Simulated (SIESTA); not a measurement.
## ScS under changes of volume

One of the cells (17.233 Å³/atom); the others are scaled copies at fixed shape and fractional positions:

```
Sc S
1.0
     0.00000    2.58300    2.58300
     2.58300    0.00000    2.58300
     2.58300    2.58300    0.00000
Sc S
1 1
Direct
  0.50000 0.50000 0.50000
  0.00000 0.00000 0.00000
```

```yaml
Program: SIESTA 5.4.2
Functional: PBE
Potentials_or_basis: PseudoDojo 0.4 standard (PBE files)
Basis: SZ (energy shift 0.002 Ry; radii capped at 9.5 bohr)
Grid_cutoff: 800 Ry
Energy_shift: 0.002 Ry
k_mesh: 9 × 9 × 9
Occupations: fermi-dirac, width 0.05 eV
Spin: no spin polarisation
```

```tsv
volume (Å³/atom)	energy over the lowest point (meV/atom)	pressure (GPa)
16.199	?	?
16.544	81.75	15.0
16.889	53.12	11.7
17.233	31.23	8.8
17.578	15.45	6.0
17.923	5.21	3.6
18.267	0.00	1.4
```

What does the run at 16.199 Å³/atom give?

Energy over the lowest point 117.94 meV/atom; pressure 18.7 GPa.

Worked out: A Birch-Murnaghan fit of order 3 (a polynomial in V^(-2/3)) to the other rows has its minimum at 18.49 Å³/atom, just outside them, with B0 = V·E''(V) = 107 GPa and B' = 4.1. It gives 117.86 meV/atom at 16.199 Å³/atom, against the run's 117.94, and -dE/dV = 18.6 GPa, against 18.7.

Energies are extrapolated to zero smearing.

Caveats: the basis has no polarisation orbitals; the basis of atomic orbitals isn't converged, which shifts pressures, moduli and gaps.

Time and hardware: 7 timed runs behind this (PBE single point; inputs of 2 atoms) took 14 to 16 s of wall time each (median 14 s), on one thread of Arm Neoverse V2. Launch command of the longest: `siesta < ScS.fdf > ScS.out 2>&1`. The hosts were shared with other jobs.
